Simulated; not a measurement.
TiAu (Pmma): the volume from the results

```yaml
crystal:
  lattice:
    - [4.61507, 0.00000, 0.00000]
    - [0.00000, 2.95519, 0.00000]
    - [0.00000, 0.00000, 4.94751]
  atoms:
    - { symbol: Ti, position: [0.25000, 0.00000, 0.82019] }
    - { symbol: Ti, position: [0.75000, 0.00000, 0.17981] }
    - { symbol: Au, position: [0.25000, 0.50000, 0.32411] }
    - { symbol: Au, position: [0.75000, 0.50000, 0.67589] }
```

The reference geometry is a structure from the Materials Project; nothing is relaxed.

Settings: PBE, 6×10×6 k mesh, Fermi–Dirac smearing of 0.03 eV. PAW means the program on its default frozen-core files. Site moments are integrated in spheres about the atoms. Start moments (μB): Ti1 1, Ti2 1.

The cell is scaled evenly, and every run starts from the same moments. Some of the runs:

| V/V₀ | cell moment (μB) | largest site moment (μB) | F − F(V₀) (meV/atom) | pressure (GPa) |
| --- | --- | --- | --- | --- |
| 0.8 | 0.84 | 0.32 | 511 | 57.0 |
| 1.05 | 1.90 | 0.76 | 8 | -4.6 |
| 1.1 | 2.01 | 0.81 | 45 | -9.4 |

**Question.** Another run of the series gave cell moment (μB) = 1.51, largest site moment (μB) = 0.59, F − F(V₀) (meV/atom) = 115, pressure (GPa) = 21.8. At which V/V₀ was it made?
A. 0.9
B. 0.72
C. 1.18
D. 0.95
E. 0.85

**Answer.** A. V/V₀ = 0.9.

**Question.** Another run of the series gave cell moment (μB) = 1.65, largest site moment (μB) = 0.65, F − F(V₀) (meV/atom) = 31, pressure (GPa) = 10.4. At which V/V₀ was it made?
A. 0.95
B. 0.85
C. 0.9
D. 1.18
E. 0.72

**Answer.** A. V/V₀ = 0.95.

The whole series:

```
V/V₀  cell moment (μB)  largest site moment (μB)  F − F(V₀) (meV/atom)  pressure (GPa)
0.72              0.68                      0.25                  1180           105.9
 0.8              0.84                      0.32                   511            57.0
0.85              1.21                      0.46                   267            36.7
 0.9              1.51                      0.59                   115            21.8
0.95              1.65                      0.65                    31            10.4
   1              1.81                      0.72                     0             1.9
1.05              1.90                      0.76                     8            -4.6
 1.1              2.01                      0.81                    45            -9.4
1.18              2.33                      0.94                   147           -14.3
```

Under strong compression frozen cores are worth checking against an all-electron run. Spin–orbit coupling is left out although heavy atoms are present. These are results for the start and cell typed. The real compound can order otherwise, in a larger cell, or not at all, since semilocal functionals at zero temperature often overstate magnetism.

Time and hardware: 9 timed runs behind this (inputs of 4 atoms) took 16 to 27 s of wall time each (median 22 s), on 2 threads of Arm Neoverse V2. Launch command: `dft run input.yaml --threads 2 --pin off --max-ram 6144MiB --backend cpu --events-out ev --progress --plain --runs-dir out`. The hosts were shared, so the times are rough. The program was a development build.
